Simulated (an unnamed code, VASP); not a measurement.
# B26P27 (V_B): VASP beside the unnamed code

One calculation is typed for both programs; each brings its own data sets. How far apart do they land? The cell is taken from a series of runs on this material, whose earlier steps may have relaxed, scaled, displaced or heated it; both programs get it as it stands.

Calculated with the unnamed code; plane waves, with VASP 6.6.1 beside it; r2SCAN.

### 1. Starting point

The cell holds 53 atoms: 26 B and 27 P. Its edges and angles: a = 9.479 Å, b = 9.479 Å, c = 9.479 Å, α = 60.0°, β = 60.0°, γ = 60.0°. It derives from BP (BP (F-43m)). Nearest the centre at fractional (0.667, 0.333, 0.667): P46 at 1.84 Å, P40 at 1.84 Å, P37 at 1.85 Å, P38 at 1.85 Å, B3 at 3.12 Å, B18 at 3.12 Å, B5 at 3.14 Å, B25 at 3.14 Å.

As a file:

```
B P
1.0
     0.00000    6.70249    6.70249
     6.70249    0.00000    6.70249
     6.70249    6.70249    0.00000
B P
26 27
Cartesian
  6.7055 13.3967 6.7016
  2.2406 8.9339 6.7011
  4.4965 11.1407 6.7148
  2.2331 6.7031 8.9309
  4.4853 8.9438 8.9246
  6.6877 11.1594 8.9331
  11.1683 6.7002 4.4787
  6.7035 8.9346 11.1714
  8.9368 4.4659 4.4801
  6.7019 8.9332 2.2329
  8.9367 4.4664 8.9342
  4.4641 6.6955 2.2327
  8.9221 8.9511 4.4726
  4.4647 4.4679 4.4618
  6.6712 6.7085 4.4685
  11.1634 8.9374 6.7028
  6.7019 4.4720 6.7005
  8.9080 6.7283 6.7149
  6.7192 11.1560 4.4704
  2.2364 6.6967 4.4623
  4.4776 8.9039 4.4687
  2.2230 4.4555 6.6747
  4.4788 6.7094 6.6675
  4.4698 4.4650 8.9311
  6.7128 6.7153 8.9249
  8.9270 8.9191 8.9324
  3.3490 3.3393 3.3453
  5.5948 5.5801 3.3463
  7.8133 7.8126 3.3563
  5.5791 3.3510 5.5826
  7.8097 5.5982 5.5810
  10.0381 7.8188 5.5835
  7.8199 3.3472 7.8114
  10.0512 5.5809 7.8062
  12.2825 7.8132 7.8150
  3.3500 5.5815 5.5921
  5.6421 7.8718 5.6254
  7.7698 10.0056 5.6277
  5.5782 5.5965 7.8120
  7.7541 7.8918 7.7919
  10.0405 10.0517 7.8158
  7.8125 5.5806 10.0467
  10.0520 7.8257 10.0486
  12.2824 10.0458 10.0586
  3.3655 7.8102 7.8120
  5.6622 9.9883 7.7910
  7.8202 12.2727 7.8157
  5.5807 7.8127 10.0502
  7.8218 10.0534 10.0517
  10.0532 12.2837 10.0502
  7.8234 7.8113 12.2846
  10.0695 10.0423 12.2831
  12.2886 12.2707 12.2860
```

### 2. The unnamed code: single point, r2SCAN

The unnamed code runs on its PAW soft_1 files.

A single point takes one fixed geometry, so differences don't come from the geometry; what else differs is listed under the comparison.

Input file input.yaml:

```yaml
crystal:
  checkpoint: "../qm3_M2.relax.run"
  host: checkpoint
basis:
  ecutwfc: 500
  xc_grid: 2
hamiltonian:
  xc: r2scan
  pseudopotentials: { kind: paw, paw: { folder: soft_1 } }
kpoints:
  mp_grid: { grid: [2, 2, 2], shift: [0.5, 0.5, 0.5] }
scf:
  occupations: { method: fixed }
  max_iter: 80
output:
  forces: true
  eigenvalues: true
  charged_corrections: { defect_position: [0.666667, 0.333333, 0.666667] }
checkpoint:
  read: "../qm3_M2.relax.run"
  write: "../qm3_M2.point_neutral.run"
  compress: false
  write_wavefunctions: false
  write_every: 100000
magnetization:
  spin_polarized: true
  initial_magnetization: 1
  spin_locking: { lock_magnetization: hard }
```

Launch:

```console
$ dft run input.yaml --threads 4 --pin off --max-ram 7536MiB --backend cpu --events-out ev --progress --plain --runs-dir out
```

Numbers of over 12 decimals in the logs are rounded to 6 here.

The program printed:

```text
Warning: This run holds its total moment fixed (magnetization.spin_locking.lock_magnetization: hard) and mixes its density by anderson or broyden (scf.mixing.algorithm, typed or taken by auto). Slabs with a fixed moment have converged under broyden above another state at the same moment, at the default mixing steps and at smaller ones, and under scf.lower_state_search: standard, light or off a state that such a mixer [...]
checkpoint.read: neither the saved density nor the saved orbitals are used: the state is of another total charge, and does not settle where this run's electrons and spins go. The run starts from its atoms. Which states do: the manual's quickstart, A charge series.
crystal.checkpoint: the structure is that of <dir>, a `relax` run, at its step 15: its result, under r2scan at a charge of -3 e; 53 atoms read, 0 with a starting moment; this deck's charge is 0 e; no density is read with it (checkpoint.read); crystal.structure_sha256 for this input is
Engine: dft, aarch64-unknown-linux-gnu
Pseudopotentials: kind: paw
Pseudopotential: B, paw, valence charge 3, recommended cutoff 500 eV (meta_gga), soft_1/B.paw
Pseudopotential: P, paw, valence charge 5, recommended cutoff 500 eV (meta_gga), soft_1/P.paw
Functional definition: r2SCAN
  parameter k0 = 0.174
  parameter k1 = 0.065
  parameter a1 = 4.9479
  exchange = r2scan_x(k0 = k0, k1 = k1, a1 = a1)
  correlation = r2scan_c
Crystal: 53 atoms, lattice volume = 602.196 Å³
Basis set: ecut = 500 eV, 15353 PW (Γ), exchange–correlation on 144×144×144 points (8 copies of the dense FFT grid, shifted against one another)
Bands: 160, of which v1, the nominal top of the filled ones, is band 107 counted from 1 (106 counted from 0)
Symmetry: 1 space group operations
Space group: P1 (ITA 1), of the structure as read, at distance tolerance 8.4e-5 Å
Magnetic group: BNS 1.1 (UNI 1), of the structure as read, at distance tolerance 8.4e-5 Å
k-points: 4 of 8 (time reversal used)
Non-local potential: B, projectors of the file, l = 0: 2, l = 1: 2, l = 2: 1
Non-local potential: P, projectors of the file, l = 0: 2, l = 1: 2, l = 2: 1
PAW form: soft (Blöchl's): semilocal exchange-correlation on the pseudo side does not see the compensation charge
PAW frozen core: B, regenerated for the run's functional (the file was generated under x = pbe(κ = 0.804, μ = 0.219515), c = pbe(β = 0.066725))
PAW frozen core: P, regenerated for the run's functional (the file was generated under x = pbe(κ = 0.804, μ = 0.219515), c = pbe(β = 0.066725))
PAW one-centre angular grid: B, 302 points (default); XC on 223 of its mesh's 2233 points in the sphere
PAW one-centre angular grid: P, 302 points (default); XC on 160 Gauss nodes
Initial density: superposition of atomic densities (chi_scale 0.1, normalization cell)
Starting moments: Σ|m| = 1 μB on 53 of 53 sites
Initial wavefunctions: pseudopotential atomic-orbital guess
Functional: x = r2scan, c = r2scan; τ floored in thin density (d = 2e-4 eV/Å³)
SCF iter   1: F=—  HF=-24599.946970 eV  |F-HF|=—  |Δ(HF+E_count)|=         —  Δρ=4.49e-2 (↑4.46e-2 ↓4.49e-2)  dr2=5.34e1  dr2_τ=1.54e0  dr2_m=3.80e-2  M=1.000 μB ∫|m|=1.003 μB  β_m=1.20  ethr=3.10e-3  ⟨swp⟩=5.0  Hψ=4835  notcnv=0  defer=404
preconditioner: auto → Resta (q_TF=auto, 2.294 Å⁻¹)  ε∞=4.5  [insulator: Δε(μ)=0.123 eV  Ē_g=11.836 eV  n_scr=112 (ndim 8)  ℏωp=22.1 eV  f_vac=0.000  ε∞_Penn≈4.5]
spin=Collinear: Resta preconditioning applied to the charge; magnetization (m = ρ↑ − ρ↓) channel mixes plain (no charge-response kernel on spin).
SCF iter   2: F=—  HF=-24592.796977 eV  |F-HF|=—  |Δ(HF+E_count)|=    7.15e0  Δρ=3.07e-2 (↑3.07e-2 ↓3.06e-2)  dr2=2.35e1  dr2_τ=5.11e-2  dr2_m=1.17e-3  M=1.000 μB ∫|m|=1.065 μB  β_m=1.20  ethr=3.10e-3  ⟨swp⟩=2.5  Hψ=2128  notcnv=0  defer=410  κ⁻¹=1.0e0(r=1)
SCF iter   3: F=—  HF=-24589.122749 eV  |F-HF|=—  |Δ(HF+E_count)|=    3.67e0  Δρ=1.08e-2 (↑1.07e-2 ↓1.08e-2)  dr2=2.64e0  dr2_τ=1.07e-2  dr2_m=9.31e-4  M=1.000 μB ∫|m|=1.119 μB  β_m=1.20  ethr=3.10e-3  ⟨swp⟩=3.0  Hψ=1792  notcnv=0  defer=410  κ⁻¹=6.1e-2(r=2)
SCF iter   4: F=—  HF=-24589.023567 eV  |F-HF|=—  |Δ(HF+E_count)|=   9.92e-2  Δρ=5.58e-3 (↑5.57e-3 ↓5.58e-3)  dr2=8.16e-1  dr2_τ=2.72e-3  dr2_m=1.07e-4  M=1.000 μB ∫|m|=1.100 μB  β_m=1.20  ethr=1.24e-3  ⟨swp⟩=2.0  Hψ=1489  notcnv=0  defer=411  κ⁻¹=8.4e-3(r=3)
[...]
atom   3  B      0.00771752    -0.09611768    -0.06292581
  atom   4  P     -0.63283781     0.07424310     0.07326541
  atom   5  B      0.09947910    -0.19555460    -0.53558319
  atom   6  P      0.02622744     0.11537859    -0.12546218
  atom   7  B      0.00401871    -0.12366710     0.00752485
  atom   8  P      0.13716880    -0.02267318     0.08833565
  atom   9  B      0.11549556    -0.54831193    -0.21315808
  atom  10  P      0.02937550    -0.09315209     0.11282594
  atom  11  B      0.48021078    -0.23263927    -0.24645363
  atom  12  P      0.16131412     0.12538619     0.11157315
  atom  13  B     -0.06375041    -0.10736267    -0.17191570
  atom  14  P     -0.03210366     0.02109595     0.08936341
  atom  15  B     -0.06375502    -0.05739491    -0.09487418
  atom  16  P      0.03318766     0.02807722     0.70266630
  atom  17  B      0.02116495     0.02566749    -0.16650552
  atom  18  P      0.12839872     0.09466521     0.01237211
  atom  19  B     -0.05685449    -0.03381356    -0.05774274
  atom  20  P      0.05398670     0.05442963    -0.61167122
  atom  21  B     -0.03732632    -0.07860795    -0.15604663
  atom  22  P     -0.48334867    -0.46457834    -0.45162821
  atom  23  B     -0.02092017    -0.02620981    -0.11850090
  atom  24  P      0.44901628     0.42783213    -0.37683435
  atom  25  B     -0.17859454    -0.59218216     0.11015540
  atom  26  P      0.17278660    -0.14423360     0.00441287
[...]
atom  46  P      0.01080758     0.00802241     0.26136523
  atom  47  P      0.00246470     0.05940735     0.14078066
  atom  48  B     -0.09558117    -0.00876780    -0.00622458
  atom  49  P     -0.05011347     0.13383090     0.09620074
  atom  50  B     -0.56803262     0.11741152    -0.19678616
  atom  51  P     -0.09760643     0.01030997     0.13005948
  atom  52  B     -0.23062482     0.46884021    -0.23503454
  atom  53  P      0.12961140     0.19656578     0.08525268
  max |Σ_I F_I| component: 1.73e-3 eV/Å
--- Band table (eV; the first three rows and the last of 8) ---
  k-point 0 ↑: bands = [... 103 lower, 9.0427, 9.0757, 9.3273, 10.0746, 10.2212, 11.5073, 11.5408, 11.5958, ... 49 higher]
  k-point 1 ↑: bands = [... 103 lower, 8.3466, 8.8352, 8.9663, 9.5677, 9.9800, 11.4147, 12.3418, 12.4566, ... 49 higher]
  k-point 2 ↑: bands = [... 103 lower, 8.3893, 8.8137, 9.0108, 9.5756, 9.8635, 11.4305, 12.3518, 12.4469, ... 49 higher]
  k-point 3 ↓: bands = [... 103 lower, 8.5272, 8.8617, 9.1174, 9.9915, 10.1044, 11.4532, 12.3711, 12.4669, ... 49 higher]
```

It took 1.9 min on 4 threads of Arm Neoverse V1, shared host; peak memory 3 GiB.

### 3. VASP: single point, r2SCAN

The same cell, functional and mesh now go to VASP, with its own data sets.

Lines of VASP's logs that name or quote its potential files are left out.

Input file INCAR:

```
SYSTEM = B26P27
PREC = Accurate
ENCUT = 460
EDIFF = 1E-06
NELM = 200
ISMEAR = 0
SIGMA = 0.01
LREAL = Auto
ALGO = Normal
METAGGA = R2SCAN
LASPH = .TRUE.
NBANDS = 144
ISPIN = 2
MAGMOM = 0 -0 0 0 0.01 0.02 0 0 0 -0 0 -0 0.01 -0 0.01 0 -0 0 0.01 -0 0.01 0.02 0.02 0 0.01 0.02 0.01 0.01 0 0 0 0 0 0 0 0.02 0.12 0.07 0 0.02 0 0.01 0.01 0 0 0.02 0 -0 -0 -0 0 0 0
LORBIT = 11
LWAVE = .FALSE.
LCHARG = .FALSE.
ISIF = 2
ISYM = 0
NUPDOWN = 1
GGA_COMPAT = .FALSE.
LMIXTAU = .TRUE.
KPAR = 4
```

Input file POSCAR:

```
B26P27
1.0
    0.0000000000      6.7024878823      6.7024878823
    6.7024878823      0.0000000000      6.7024878823
    6.7024878823      6.7024878823      0.0000000000
B P
26 27
Direct
    0.9990927847      0.0007759645      0.9996779332
    0.9992161667      0.0005787067      0.3337100951
    0.9965671099      0.0052639509      0.6656101569
    0.9996975615      0.3327801925      0.0003921121
    0.9983726523      0.3331635714      0.3360313271
    0.9999862778      0.3328109395      0.6649792287
    0.0007931693      0.6674243460      0.9988721849
    0.9998215467      0.6669365553      0.3332106748
    0.0006891979      0.6677328572      0.6656195787
    0.3330267597      0.0001208809      0.9997901508
    0.3329975458      0.9999683800      0.3333790210
    0.3330148215      0.0000929297      0.6659434722
    0.3358189486      0.3314805695      0.9996774982
    0.3330773349      0.3326083613      0.3335237376
    0.3361252541      0.3305678006      0.6647668118
    0.3339749716      0.6660757543      0.9994775232
    0.3334987923      0.6662101376      0.3337095401
    0.3383228929      0.6635340273      0.6655276201
    0.6644747179      0.0025069717      0.9999846195
    0.6656217275      0.0001481623      0.3335164762
    0.6635659505      0.0031629602      0.6648882677
    0.6644692646      0.3313908286      0.0002806947
    0.6637965571      0.3309865000      0.3372389160
    0.6658941942      0.6666066611      0.0002795541
    0.6659802898      0.6656055051      0.3359298122
    0.6657642548      0.6669390392      0.6649472525
    0.2488365753      0.2502809840      0.2493853060
    0.2485344254      0.2507223036      0.5840114089
    0.2503288557      0.2504262635      0.9153008976
    0.2502413540      0.5826685081      0.2497241206
    0.2513692793      0.5813123183      0.5838761750
    0.2509697478      0.5820827702      0.9155809649
    0.2490583522      0.9163858703      0.2503334315
    0.2488602173      0.9158122460      0.5838039831
    0.2495885704      0.9163963574      0.9161299303
    0.5836295335      0.2507051945      0.2491147757
    0.5859827572      0.2533242391      0.5884741763
    0.5866097897      0.2530385507      0.9062051714
    0.5841312758      0.5814027451      0.2508560991
    0.5915358820      0.5710006051      0.5859015723
    0.5838909241      0.5822188596      0.9158071597
    0.5829816753      0.9159720718      0.2496384792
    0.5835369926      0.9157010018      0.5840387780
    0.5835163285      0.9172085482      0.9153008890
    0.9143405387      0.2511929095      0.2509356158
    0.9039241479      0.2584743861      0.5863156761
    0.9151982857      0.2508923458      0.9158689767
    0.9162460792      0.5832313364      0.2494011589
    0.9163270560      0.5833635955      0.5836300162
    0.9161304718      0.5833383866      0.9165792668
    0.9155164289      0.9173279694      0.2499172302
    0.9142836060      0.9183364097      0.5840130866
    0.9151881674      0.9178595274      0.9155729712
```

Input file KPOINTS:

```
Points of the shifted mesh
8
Reciprocal
 0.2500000000  0.2500000000  0.2500000000 1
 0.2500000000  0.2500000000  0.7500000000 1
 0.2500000000  0.7500000000  0.2500000000 1
 0.2500000000  0.7500000000  0.7500000000 1
 0.7500000000  0.2500000000  0.2500000000 1
 0.7500000000  0.2500000000  0.7500000000 1
 0.7500000000  0.7500000000  0.2500000000 1
 0.7500000000  0.7500000000  0.7500000000 1
```

Potentials, in the order of the species: B and P (PBE family, release 64).

Launch:

```console
$ mpirun -np 8 vasp_std
```

The program printed:

```text
[banner, memory and clock lines left out]
running    8 mpi-ranks, on    1 nodes
[...]
|                                                                             |
|           W    W    AA    RRRRR   N    N  II  N    N   GGGG   !!!           |
|           W    W   A  A   R    R  NN   N  II  NN   N  G    G  !!!           |
|           W    W  A    A  R    R  N N  N  II  N N  N  G       !!!           |
|           W WW W  AAAAAA  RRRRR   N  N N  II  N  N N  G  GGG   !            |
|           WW  WW  A    A  R   R   N   NN  II  N   NN  G    G                |
|           W    W  A    A  R    R  N    N  II  N    N   GGGG   !!!           |
|                                                                             |
|     For optimal performance we recommend to set                             |
|       NCORE = 2 up to number-of-cores-per-socket                            |
|     NCORE specifies how many cores store one orbital (NPAR=cpu/NCORE).      |
|     This setting can greatly improve the performance of VASP for DFT.       |
[...]
|                                                                             |
|     You enforced a specific xc type in the INCAR file but a different       |
|     [... a line on the potential file left out ...]
|     I HOPE YOU KNOW WHAT YOU ARE DOING!                                     |
|                                                                             |

 LDA part: xc-table for (None), standard interpolation
 POSCAR, INCAR and KPOINTS ok, starting setup
[...]
entering main loop
       N       E                     dE             d eps       ncg     rms          rms(c)
DAV:   1     0.529211833411E+03    0.52921E+03   -0.90785E+04  4608   0.124E+03
DAV:   2    -0.441971975536E+03   -0.97118E+03   -0.91814E+03  5576   0.224E+02
DAV:   3    -0.504967292251E+03   -0.62995E+02   -0.61973E+02  5688   0.537E+01
DAV:   4    -0.506351655583E+03   -0.13844E+01   -0.13730E+01  5760   0.847E+00
[...]
DAV:  17    -0.455098052902E+03   -0.30169E-04   -0.16146E-05  5160   0.136E-02    0.530E-03
DAV:  18    -0.455098054092E+03   -0.11900E-05   -0.13209E-06  3560   0.351E-03    0.370E-03
DAV:  19    -0.455098054508E+03   -0.41596E-06   -0.12295E-07  2824   0.106E-03
   1 F= -.45509805E+03 E0= -.45509805E+03  d E =-.400935E-06  mag=     1.0000
```

Hardware: 8 MPI ranks of Intel Xeon Platinum 8259CL at 2.50GHz (Skylake/Cascade Lake), shared host.

OUTCAR, selected parts (step 3):

```text
  FREE ENERGIE OF THE ION-ELECTRON SYSTEM (eV)
  ---------------------------------------------------
  free  energy   TOTEN  =      -455.0980545079 eV

  energy  without entropy=     -455.0980541070  energy(sigma->0) =     -455.09805431

 magnetization (x)
# of ion       s       p       d       tot
------------------------------------------
    1        0.000   0.000   0.000   0.000
    2        0.000   0.000   0.000   0.000
    3        0.001   0.003   0.000   0.004
    4        0.000   0.001   0.000   0.002
    5        0.001   0.002   0.000   0.003
    6        0.003   0.015   0.000   0.018
    7        0.001   0.002   0.000   0.002
    8        0.000   0.000   0.000   0.000
    9        0.000   0.001   0.000   0.002
   10       -0.000  -0.000   0.000  -0.000
   11       -0.000  -0.001   0.000  -0.001
   12       -0.000  -0.000   0.000  -0.001
   13       -0.000  -0.002   0.000  -0.002
[...]
--------------------------------------------------
tot          0.085   0.516   0.000   0.601

[... 1 further part left out ...]
```

The run ends at a pressure of 6.53 GPa, with forces up to 0.88 eV/Å.

### 4. Differences

Known differences besides the potentials themselves: VASP starts from the moments at which the unnamed code ended; VASP keeps PBE cores, the unnamed code makes them for the functional; fixed occupations in the unnamed code, narrow Gaussian smearing in VASP; the cutoff is 500 eV in the unnamed code and 460 eV in VASP (PREC = Accurate, projectors in real space); site moments are counted in spheres of each program's own size. Total energies have different zeros and are not compared.

The two programs side by side:

```csv
quantity,unnamed code,VASP,difference
"total moment, fixed by the input (μB)",1.00,1.00,0.00
moment on P37 (μB),0.12,0.18,-0.06
moment on P38 (μB),0.07,0.09,-0.02
moment on P40 (μB),0.03,0.08,-0.06
```

Forces on 7 of the 53 atoms, those with the largest forces and the largest differences (eV/Å; atoms numbered as in POSCAR):

```csv
atom,"unnamed code x, y, z","VASP x, y, z"
B13,"-0.179, -0.592, 0.110","-0.237, -0.710, 0.185"
P27,"0.057, 0.678, 0.060","0.089, 0.804, 0.010"
P34,"0.033, 0.028, 0.703","0.064, 0.038, 0.657"
P37,"-0.483, -0.465, -0.452","-0.521, -0.522, -0.480"
P38,"0.449, 0.428, -0.377","0.354, 0.614, -0.381"
P40,"0.486, -0.405, 0.412","0.477, -0.489, 0.394"
P46,"-0.417, 0.472, 0.423","-0.355, 0.653, 0.325"
```

The forces differ by 37 meV/Å r.m.s., which is 14.2 % of the r.m.s. force of 0.257 eV/Å (both taken over all components).

### 5. What came out

| Property | Result |
| --- | --- |
| r.m.s. force difference (single point, r2SCAN) | 14 % of the r.m.s. force |

In words: The r.m.s. force difference is 14 % of the r.m.s. force (single point, r2SCAN), beyond the 3 % picked in this series as the mark of a large difference. What causes the difference of the single point, r2SCAN pair stays open here. How closely two codes agree says nothing of how well the functional describes the real material.

[Lines on the potential files, build, host, timing and source positions are cut from VASP's logs without a mark.]

[Logs are printed without paths, hosts, clocks, repeated set-up lines and the standing remarks that a program may print on its own settings, such as how far it seeks lower states.]

[Hosts, paths, dates, database ids (printed as entryN), source tags and the programs' standing remarks are cut or masked in the printed files.]

[VASP runs that did not converge can be left out without a line of their own.]
